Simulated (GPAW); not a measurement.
A run of GPAW 26.7.0 is set up as follows.

run.py

```python
from ase import Atoms
from ase.dft.bandgap import bandgap
from ase.io import write
from ase.units import GPa
from gpaw import GPAW, PW, setup_paths

setup_paths.insert(0, '.')

atoms = Atoms(['Fe'],
              cell=[[-1.443, 1.443, 1.443],
                    [1.443, -1.443, 1.443],
                    [1.443, 1.443, -1.443]],
              scaled_positions=[[0.0, 0.0, 0.0]],
              pbc=True)
atoms.set_initial_magnetic_moments([3.0])

calc = GPAW(mode=PW(600),
            xc='PBEsol',
            kpts={'size': (13, 13, 13), 'gamma': True},
            occupations={'name': 'fermi-dirac', 'width': 0.05},
            setups={'Fe': ':d,8.0'},
            nbands=12,
            convergence={'density': 1e-05, 'energy': 1e-05},
            maxiter=150,
            txt='gpaw.txt')
atoms.calc = calc
energy = atoms.get_potential_energy()
forces = atoms.get_forces()
stress = atoms.get_stress()
calc.write('gs.gpw')
write('result.traj', atoms)
print(f'Energy: {energy:.6f} eV')
print('Forces (eV/A):')
print(forces.round(4))
print('Stress (GPa):', (stress / GPa).round(3))
print('Moments:', calc.get_magnetic_moments().round(3))
print('Fermi level:', round(calc.get_fermi_level(), 4), 'eV')
print(f'Gap: {bandgap(calc)[0]:.4f} eV, direct: {bandgap(calc, direct=True)[0]:.4f} eV')

path = atoms.cell.bandpath('GHNGPH,PN', npoints=60, eps=1e-4)
bs_calc = calc.fixed_density(kpts=path, symmetry='off', nbands=19,
                             convergence={'bands': 'CBM+6.0', 'eigenstates': 1e-6}, txt='bands.txt')
bs = bs_calc.band_structure()
bs.write('bs.json')
print(f'Gap on the path: {bandgap(bs_calc)[0]:.4f} eV')
```

Potentials or basis: PAW data sets generated in the run's folder for this functional, pw.

Launch:

```sh
$ gpaw-setup -f PBEsol Fe
$ OMP_NUM_THREADS=1 python run.py
```

Question: Estimate the site moments.

Answer: Fe +3.59 μB.

Question: Estimate the band gap along the path.

Answer: None (metal or under the smearing width).

Question: What does it give for the pressure?

Answer: 33.0 GPa.

Question: What does it give for the net moment?

Answer: 3.39 μB per cell.

Levels at the corners of the path, in eV from the Fermi level:
Spin up:
```
point  band 4  band 5  band 6  band 7  band 8
    Γ   -8.55   -7.50   -7.50   22.99   22.99
    H   -6.63   -6.63    7.82    7.82    7.82
    N   -7.40   -6.42   -1.09    3.59   16.32
    Γ   -8.55   -7.50   -7.50   22.99   22.99
    P   -7.38   -7.38    5.46    5.46    5.46
    H   -6.63   -6.63    7.82    7.82    7.82
    P   -7.38   -7.38    5.46    5.46    5.46
    N   -7.40   -6.42   -1.09    3.59   16.32
```
Spin down:
```tsv
point	band 1	band 2	band 3	band 4	band 5	band 6	band 7
Γ	-9.70	1.02	1.02	1.02	3.71	3.71	22.39
H	-1.95	-1.95	3.95	3.95	3.95	8.14	8.14
N	-3.46	-1.14	-0.48	3.41	4.07	4.28	8.59
Γ	-9.70	1.02	1.02	1.02	3.71	3.71	22.39
P	-1.50	-1.50	-1.50	4.14	4.14	9.07	9.07
H	-1.95	-1.95	3.95	3.95	3.95	8.14	8.14
P	-1.50	-1.50	-1.50	4.14	4.14	9.07	9.07
N	-3.46	-1.14	-0.48	3.41	4.07	4.28	8.59
```

Caveat: the pressure on the cell as given is tens of GPa; the U is typed as a test and isn't derived for this compound. The state reached can hang on the start; a lower one may exist.

Run time: the PBEsol+U band structure behind this took 76 s (wall time) on one thread of Intel Xeon at 2.5 GHz (Skylake/Cascade Lake). The host was shared with other jobs, which can slow a run.
